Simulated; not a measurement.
**SrCo2P2 (I4/mmm): equation of state**

An exercise on one series of results from a longer session: the logs are not shown, and one member is left open.

Computed with an electronic-structure code (DFT PBE, scalar-relativistic, plane waves, PAW, unless a step's input says otherwise).

Spin polarisation is switched off on purpose; where the compound carries moments, volume, stiffness and gap are then not the real material's.

## The system as given

Symmetry: I4/mmm, No. 139, tetragonal system. The conventional cell has a = 3.735 Å, b = 3.735 Å, c = 11.835 Å, α = 90.00°, β = 90.00°, γ = 90.00°. Sr (site symmetry 4/mmm) has 8 P at 3.18 Å and 8 Co at 3.50 Å as nearest neighbours. Co (site symmetry -4m2) has 4 P at 2.21 Å as nearest neighbours. P (site symmetry 4mm) has 4 Co at 2.21 Å and 4 Sr at 3.18 Å as nearest neighbours.

As a file:

```
Sr Co P
1.0
    -1.86736    1.86736    5.91755
     1.86736   -1.86736    5.91755
     1.86736    1.86736   -5.91755
Sr Co P
1 2 2
Cartesian
  0.0000 0.0000 0.0000
  0.0000 1.8674 2.9588
  1.8674 0.0000 2.9588
  0.0000 0.0000 4.1496
  0.0000 0.0000 7.6856
```

This cell comes from an earlier session at PBE: 16.508 Å³/atom at 0.00 GPa, on a 14×14×14 mesh.

Volume factors to run: 0.980, 1.020, 0.960, 1.040.

Set-up of the first run:

Contents of input.yaml:

```yaml
crystal:
  lattice:
    - [-1.8548247479, 1.8548247479, 5.8778349197]
    - [1.8548247479, -1.8548247479, 5.8778349197]
    - [1.8548247479, 1.8548247479, -5.8778349197]
  atoms:
    - { symbol: Sr, position: [0.0, 0.0, 0.0] }
    - { symbol: Co, position: [0.75, 0.25, 0.5] }
    - { symbol: Co, position: [0.25, 0.75, 0.5] }
    - { symbol: P, position: [0.3506138973, 0.3506138973, 0.0] }
    - { symbol: P, position: [0.6493861027, 0.6493861027, 0.0] }
basis:
  ecutwfc: 420
  ecutrho_ratio: 4
kpoints:
  mp_grid: { grid: [14, 14, 14] }
hamiltonian:
  xc: pbe
scf:
  occupations: { method: gaussian, width: 0.05 }
output:
  forces: true
  stress: true
  eigenvalues: true
relax:
  f_tol: 0.01
  max_steps: 40
  cell: { stress_tol: 0.1, fix: [volume] }
```

Started as:

```console
$ dft run input.yaml --threads 1 --pin off --max-ram 2560MiB --backend cpu --events-out ev --progress --plain --runs-dir out
```

Steps of the session up to this table: At 0.980 of the relaxed volume; Scaling the volume by 1.020; Scaling the volume by 0.960; Scaling the volume by 1.040.

One table of the session follows, with a row left open; its other results are not shown here.

It belongs to the step «Energy and pressure against volume». 

| volume (Å³/atom) | energy (meV/atom) | pressure (GPa) |
| --- | --- | --- |
| 15.847 | 7.59 | 3.89 |
| 16.178 | ? | ? |
| 16.508 | 0.00 | 0.00 |
| 16.838 | 1.78 | -1.63 |
| 17.168 | 6.74 | -3.08 |

Estimate the missing values for volume (Å³/atom) = 16.178.

Worked estimate for «energy (meV/atom)». A straight line through the neighbours (15.847, 7.59) and (16.508, 0.00) gives 7.59 + (0.00 − 7.59) × (16.178 − 15.847) / (16.508 − 15.847) = 3.79; a parabola fitted to 3 rows on both sides gives 1.93.

As computed: energy (meV/atom): 1.80; pressure (GPa): 1.85. In «energy (meV/atom)» the line misses by +1.99 and the parabola by +0.13.

Run times: 5 of the runs behind this (inputs of 5 atoms) took 67 s to 1.9 min of wall time each (median 72 s), on one thread of Intel Xeon 6975P-C (Granite Rapids). The hosts were shared with other jobs. The program was a development build.
